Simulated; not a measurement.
Lu, one cell by several methods

```xyz
2
Lattice="3.4944 0.0000 0.0000 -1.7472 3.0263 0.0000 0.0000 0.0000 5.4095" Properties=species:S:1:pos:R:3 pbc="T T T"
Lu    0.0000    2.0175    1.3524
Lu    1.7472    1.0088    4.0571
```

Atoms are numbered in the order listed.

The cell is the one relaxed in the Materials Project (mp-145), not relaxed further here; entries there can be hypothetical. The listed cell was then made from it by scaling, straining or moving an atom.

No spin–orbit coupling, which matters for the heavy atoms here.

Methods: DFT, r2SCAN, PAW with the program's default frozen-core files, scalar-relativistic; DFT, r2SCAN, all-electron LAPW, scalar-relativistic.

For PAW: a Γ-centred 12×12×7 k mesh, Fermi–Dirac smearing of 0.03 eV, cutoff 500 eV, no spin polarisation; the PAW files were made with PBE, and the program remakes their frozen cores for this functional. LAPW targets a basis error of 1 meV/atom. The runs share mesh, smearing and spin set-up. Plane-wave (PAW) pressures include the program's estimate of the Pulay term.

Stress and pressure are positive in compression.

The change that made this cell: volume scaled by 0.98.

PAW results:

```csv
quantity,PAW
pressure (GPa),0.65
stress xx (GPa),0.54
stress zz (GPa),0.86
```

Question: What does full-potential LAPW give for the same quantities?

Answer: 
| quantity | LAPW |
| --- | --- |
| pressure (GPa) | 0.65 |
| stress xx (GPa) | 0.54 |
| stress zz (GPa) | 0.87 |

Run times: of two timed runs behind this (inputs of 2 atoms), the shorter needed 28 s of wall time and the longer 32 s, on one thread of Arm Neoverse V1. Launch command: `dft run input.yaml --threads 1 --pin off --max-ram 2048MiB --backend cpu --events-out ev --progress --plain --runs-dir out`. The hosts were shared, so the times are rough. The program was a development build.
